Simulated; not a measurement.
## Compressing W2N3

All numbers below come from DFT PBE, scalar-relativistic, plane waves, PAW. Settings: 420 eV cutoff, 8×8×8 k-mesh, Gaussian smearing of 0.10 eV, no spin polarisation.

Starting point, cell and atoms relaxed:

```yaml
crystal:
  lattice:
    - [2.51058, -4.32084, 0.00045]
    - [2.51058, 4.32084, 0.00045]
    - [-1.68977, 0.00000, 5.09257]
  atoms:
    - { symbol: W, position: [0.00608, 0.66919, 0.00859] }
    - { symbol: W, position: [0.32285, 0.32285, 0.98406] }
    - { symbol: W, position: [0.66919, 0.00608, 0.00859] }
    - { symbol: W, position: [0.50854, 0.50854, 0.52287] }
    - { symbol: N, position: [0.90711, 0.90711, 0.75020] }
    - { symbol: N, position: [0.25417, 0.58840, 0.74774] }
    - { symbol: N, position: [0.58840, 0.25417, 0.74774] }
    - { symbol: N, position: [0.41933, 0.73518, 0.25000] }
    - { symbol: N, position: [0.09649, 0.09649, 0.25221] }
    - { symbol: N, position: [0.73518, 0.41933, 0.25000] }
```

Cell and atoms are relaxed at each pressure within the symmetry of the start, at zero temperature, so transitions that lower the symmetry aren't seen. The k-mesh given is that at zero pressure and may differ at others. a, b and c are the lengths of the cell vectors above. ΔH is E + PV over the energy at zero pressure.

Spin–orbit coupling is left out, which can shift energies with elements as heavy as these.

| P (GPa) | V (Å³/atom) | V/V0 | a (Å) | b (Å) | c (Å) | ΔH (eV/atom) |
| --- | --- | --- | --- | --- | --- | --- |
| -3 | ? | ? | ? | ? | ? | ? |
| 0 | 11.05 | 1.000 | 4.997 | 4.997 | 5.366 | 0.000 |
| 3 | ? | ? | ? | ? | ? | ? |
| 8 | 10.74 | 0.972 | 4.954 | 4.954 | 5.307 | 0.544 |

Question: What stands in the row for -3 GPa?

Answer: V 11.18 Å³/atom; V/V0 1.012; a 5.015 Å; b 5.015 Å; c 5.390 Å; ΔH -0.208 eV/atom.

Question: What stands in the row for 3 GPa?

Answer: V 10.93 Å³/atom; V/V0 0.989; a 4.980 Å; b 4.980 Å; c 5.342 Å; ΔH 0.206 eV/atom.

Timing: 4 of the runs behind this (inputs of 10 atoms) needed 4.8 to 8 min of wall time each, on 2 threads of Arm Neoverse V1 or Arm Neoverse V2. Among them: PBE cell relaxation, 7.6 min. Launch command: `dft run input.yaml --threads 2 --pin off --max-ram 5120MiB --backend cpu --events-out ev --progress --plain --runs-dir out`. The hosts were shared, so the times are rough. The program was a development build.
